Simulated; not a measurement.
Crystal: YSb2.

```
CELL_PARAMETERS angstrom
1.80125 -3.18501 0.00000
1.80125 3.18501 0.00000
0.00000 0.00000 7.51645
ATOMIC_POSITIONS crystal
Sb 0.00000 0.50000 0.32623
Sb 0.50000 0.00000 0.67376
Y 0.00000 0.00000 0.00000
```

The cell comes from a database or a generator and needn't be the stable form of this composition.

- Program: an electronic-structure code
- Task: single point
- Functional: PBE
- Potentials or basis: built-in PAW
- Cutoff: 420 eV (not typed: the program's choice for these potentials)
- k mesh: 9 × 9 × 4
- Occupations: fermi-dirac, width 0.05 eV
- Spin: no spin polarisation

On this cell: pressure -0.1 GPa; largest force 0.073 eV/Å; band gap on the k mesh none (metal or under the smearing width).

The same run follows on a disturbed copy (atoms moved at random, drawn with an rms of 0.05 Å):

```
Sb Y
1.0
     1.80125   -3.18501    0.00000
     1.80125    3.18501    0.00000
     0.00000    0.00000    7.51645
Sb Y
2 1
Direct
  0.00760 0.50265 0.32693
  0.50847 0.99537 0.67052
  0.00173 0.98865 0.00033
```

Task: What does the disturbed cell give?

Result: The energy (extrapolated to zero smearing) moves by +1.9 meV/atom; pressure -0.3 GPa; largest force 0.223 eV/Å; band gap on the k mesh none (metal or under the smearing width).

Forces on the atoms (eV/Å):
```
Sb  -0.040 -0.065 -0.137
Sb   0.003  0.017  0.223
Y    0.037  0.048 -0.085
```

Stress tensor (GPa, compression positive):
```
-0.12  0.08 -0.08
 0.08 -0.25 -0.35
-0.08 -0.35 -0.42
```

Time and hardware: of two timed runs behind this (PBE single point; inputs of 3 atoms), the shorter needed 6.4 s of wall time and the longer 19 s, on 2 threads of Arm Neoverse V2. Launch command: `dft run input.yaml --threads 2 --pin off --max-ram 5120MiB --backend cpu --events-out ev --progress --plain --runs-dir out`. The hosts were shared, and the program was a development build.
